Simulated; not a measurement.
Relativity in ZrS

```yaml
crystal:
  lattice:
    - [0.00000, 2.62500, 2.62500]
    - [2.62500, 0.00000, 2.62500]
    - [2.62500, 2.62500, 0.00000]
  atoms:
    - { symbol: Zr, position: [0.00000, 0.00000, 0.00000] }
    - { symbol: S, position: [0.50000, 0.50000, 0.50000] }
```

Atom numbers follow the list: Zr1, S2.

The conventional cell has a = 5.250 Å, b = 5.250 Å, c = 5.250 Å, α = 90.00°, β = 90.00°, γ = 90.00°. Zr (atom 1) has 6 S at 2.62 Å as nearest neighbours. S (atom 2) has 6 Zr at 2.62 Å as nearest neighbours.

The cell is COD entry 9008781, as deposited and not checked against the literature; nothing was relaxed. It differs from other determinations.

One fixed cell is solved with PBE by full-potential LAPW under different relativistic treatments. Pressure is positive in compression.

Numerical set-up: a Γ-centred 9×9×9 k mesh, Fermi–Dirac smearing of 0.03 eV, basis error target 0.5 meV/atom, no spin polarisation.

| setting | P (GPa) | lowest level at Γ above −25 eV, from the valence-band top or, without a gap, the Fermi level (eV) |
| --- | --- | --- |
| scalar-relativistic | -1.66 | -15.82 |
| non-relativistic | -0.66 | -15.52 |
| with spin–orbit coupling | -1.65 | -15.82 |

Run times: 3 timed runs behind this (inputs of 2 atoms) needed 9.5 to 99 s of wall time each, on one thread of Arm Neoverse V1 (where recorded). Launch command of the longest: `dft run input.yaml --threads 1 --pin off --max-ram 2048MiB --backend cpu --events-out ev --progress --plain --runs-dir out`. Some hosts were shared, and the program was a development build.
